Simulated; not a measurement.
Crystal: Li.

```xyz
1
Lattice="-1.7547 1.7547 1.7547 1.7547 -1.7547 1.7547 1.7547 1.7547 -1.7547" Properties=species:S:1:pos:R:3 pbc="T T T"
Li    0.0000    0.0000    0.0000
```

```yaml
Program: an electronic-structure code
Task: relaxation of cell and atoms
Functional: revPBE
Dispersion: D3(BJ)
Potentials_or_basis: built-in PAW
Cutoff: "420 eV (not typed: the program's choice for these potentials)"
k_mesh: 11 × 11 × 11
Occupations: fermi-dirac, width 0.05 eV
Spin: no spin polarisation
```

At the start: volume 21.61 Å³/atom.

Question: How do energy, volume and symmetry change on relaxing?

Answer: It ends after 6 steps and the volume is 17.37 Å³/atom (-19.6 %); space group Im-3m (No. 229, to 0.05 Å).

The path:
```csv
step,energy change (eV),largest force (eV/Å),volume (Å³)
1,0.0000,0.0000,21.61
2,-0.0235,0.0000,19.84
3,-0.0378,0.0000,17.00
4,-0.0382,0.0000,17.42
5,-0.0382,0.0000,17.37
6,-0.0381,0.0000,17.37
```

Final structure:
```
Li
1.0
    -1.63146    1.63146    1.63146
     1.63146   -1.63146    1.63146
     1.63146    1.63146   -1.63146
Li
1
Direct
  0.00000 0.00000 0.00000
```

The cell as given is a measured one (21.61 Å³/atom); revPBE+D3(BJ) puts the equilibrium volume -19.6 % from it, thermal expansion not counted.

Caveat: the potentials were made for another functional, which shifts forces and pressure; the volume moved by over 15 %; the plane-wave basis is chosen anew once the cell has moved, so the energies of steps on either side of that aren't comparable; the volume moved by -20 % from the deposited cell, more than functionals usually miss.

Cost: the revPBE+D3(BJ) cell relaxation behind this needed 2.6 s (wall time) on 2 threads of Intel Xeon at 2.7 GHz, with a peak memory of 0.29 GiB. The command was `dft run input.yaml --threads 2 --pin off --max-ram 5632MiB --backend cpu --events-out ev --progress --plain --runs-dir out`. The host was shared, and the program was a development build.
